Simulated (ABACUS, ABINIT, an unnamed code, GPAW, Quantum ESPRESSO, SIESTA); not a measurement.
## CSO: programs and potentials compared

```
CELL_PARAMETERS angstrom
2.60072 -3.62786 0.00000
2.60072 3.62786 0.00000
-0.93099 0.00000 4.14162
ATOMIC_POSITIONS crystal
S 0.31168 0.31168 0.99850
O 0.78374 0.78374 0.43643
C 0.58039 0.58039 0.24835
```

The cell comes from a database or a generator and needn't be the stable form of this composition.

Alike in all runs: task single point; functional PBEsol; k mesh 7 × 7 × 7; occupations fermi-dirac, width 0.05 eV; no spin polarisation; no spin-orbit coupling. Pressure is positive in compression and, in plane waves, holds the error of the finite cutoff.

```csv
program and potentials,plane-wave cutoff (eV),notes,pressure (GPa),largest force (eV/Å)
"GPAW, PAW data sets generated for this functional",800,-,?,?
"SIESTA, files PseudoDojo sr-pbesol-0.4.1-standard, DZP (energy shift 0.003 Ry)",-,atomic basis,2.02,1.555
"unnamed code, all-electron LAPW, scalar-relativistic",-,-,-0.65,1.014
"ABACUS, PseudoDojo NC SR 0.4.1 PBEsol standard, plane waves",1143,-,-0.70,1.077
"Quantum ESPRESSO, GBRV 1.5 PBEsol",612,-,-0.49,0.669
"ABINIT, PseudoDojo NC SR PBEsol v0.4.1 standard",1143,-,-0.70,1.077
```

**Question.** Estimate from the other rows what the run with GPAW, PAW data sets generated for this functional gave.

**Answer.** Pressure -0.53 GPa; largest force 0.891 eV/Å. The other rows, which needn't bracket it: pressure -0.70 to 2.02; largest force 0.669 to 1.555.

Cost (wall time): PBEsol single point in GPAW, 3.6 min on one thread. The hosts were shared, and the unnamed code was a development build. Quantum ESPRESSO was version 7.5.
